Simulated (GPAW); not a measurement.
The system is TaS2.

```
Ta S
1.0
     3.35000    0.00000    0.00000
    -1.67500    2.90119    0.00000
     0.00000    0.00000    5.86000
Ta S
1 2
Direct
  0.00000 0.00000 0.00000
  0.66667 0.33333 0.75000
  0.33333 0.66667 0.25000
```

```yaml
Program: GPAW 26.7.0
Task: relaxation of cell and atoms
Functional: RPBE
Dispersion: D3(BJ)
Potentials_or_basis: the program's PAW data sets (release 1.2.1) made for this functional
Cutoff: 600 eV
Basis: pw
k_mesh: 9 × 9 × 5
Occupations: fermi-dirac, width 0.05 eV
Spin: no spin polarisation
```

At the start: pressure -6.0 GPa; volume 18.98 Å³/atom.

Task: Where does the relaxation end?

Result: Over 11 steps the energy falls by 205.9 meV/atom and the volume is 14.94 Å³/atom (-21.3 %); space group P-3m1 (No. 164, to 0.05 Å).

Step by step:
| step | energy change (eV) | largest force (eV/Å) | pressure (GPa) | volume (Å³) |
| --- | --- | --- | --- | --- |
| 1 | 0.0000 | 0.9666 | -6.00 | 56.95 |
| 2 | -0.0662 | 0.8630 | -6.07 | 56.38 |
| 3 | -0.4164 | 0.3283 | -5.00 | 49.78 |
| 4 | -0.4365 | 0.0160 | -3.50 | 49.78 |
| 5 | -0.4605 | 0.4385 | -0.04 | 48.83 |
| 6 | -0.4788 | 0.6631 | 2.07 | 47.90 |
| 7 | -0.5273 | 1.0164 | 6.58 | 45.47 |
| 8 | -0.5672 | 0.9039 | 8.02 | 43.91 |
| 9 | -0.6064 | 0.4215 | 3.96 | 44.17 |
| 10 | -0.6176 | 0.0316 | -0.04 | 44.92 |
| 11 | -0.6176 | 0.0004 | 0.00 | 44.81 |

Final structure:
```yaml
crystal:
  lattice:
    - [3.12589, 0.00000, 0.00000]
    - [-1.56294, 2.70710, 0.00000]
    - [0.00000, 0.00000, 5.29509]
  atoms:
    - { symbol: Ta, position: [0.00000, 0.00000, 0.00000] }
    - { symbol: S, position: [0.66667, 0.33333, 0.69788] }
    - { symbol: S, position: [0.33333, 0.66667, 0.30212] }
```

Caveat: the real-space grid changes only in steps as the cell moves; the volume moved by over 15 % at a fixed basis, so the end points are rough; the volume moved by -21 % from the deposited cell, more than functionals usually miss.

The RPBE+D3(BJ) cell relaxation behind this (3 atoms in its input) needed 7.3 min of wall time on one thread of Arm Neoverse V1. The host was shared, so the time is rough.
